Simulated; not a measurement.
Crystal: NbRu3.

```
Ru Nb
1.0
     3.88511    0.00000    0.00000
     0.00000    3.88511    0.00000
     0.00000    0.00000    3.88511
Ru Nb
3 1
Direct
  0.50000 0.00000 0.50000
  0.50000 0.50000 0.00000
  0.00000 0.50000 0.50000
  0.00000 0.00000 0.00000
```

The cell comes from a database or a generator and needn't be the stable form of this composition.

Base run:

* Program: an electronic-structure code
* Functional: PBEsol
* Potentials or basis: all-electron PAW datasets made for the crystal
* Cutoff: 260 eV
* Density cutoff: 1040 eV
* k mesh: 7 × 7 × 7
* Occupations: fermi-dirac, width 0.05 eV
* Spin: no spin polarisation

Its results: pressure -7.3 GPa.

Question: After a change of settings the same cell gave: pressure -1.8 GPa. Which change was it?
A. potentials or basis from all-electron PAW datasets made for the crystal to all-electron LAPW, non-relativistic; cutoff from 260 eV to 242 eV; density cutoff from 1040 eV to 967 eV
B. potentials or basis from all-electron PAW datasets made for the crystal to all-electron LAPW, scalar-relativistic; density cutoff from 1040 eV to 1039 eV
C. functional from PBEsol to r2SCAN; potentials or basis from all-electron PAW datasets made for the crystal to all-electron LAPW, scalar-relativistic; cutoff from 260 eV to 241 eV; density cutoff from 1040 eV to 965 eV
D. functional from PBEsol to LDA; potentials or basis from all-electron PAW datasets made for the crystal to all-electron LAPW, scalar-relativistic; cutoff from 260 eV to 241 eV; density cutoff from 1040 eV to 964 eV

Answer: A.

Caveats: relativity is left out, which matters for the heavier elements (some runs).

Not every run made on this cell is shown here.

Wall-clock times with 4 atoms in the input: PBEsol single point, 9.2 s; PBEsol band structure (5 runs), 12 to 21 s each; LDA band structure, 21 s; r2SCAN band structure, 26 s. They ran on 2 threads of Arm Neoverse V2 or Intel Xeon 6975P-C (Granite Rapids). Launch command: `dft run input.yaml --threads 2 --pin off --max-ram 8192MiB --backend cpu --events-out ev --progress --plain --runs-dir out`. Each time covers all that its run computed. The hosts were shared with other jobs. The program was a development build.
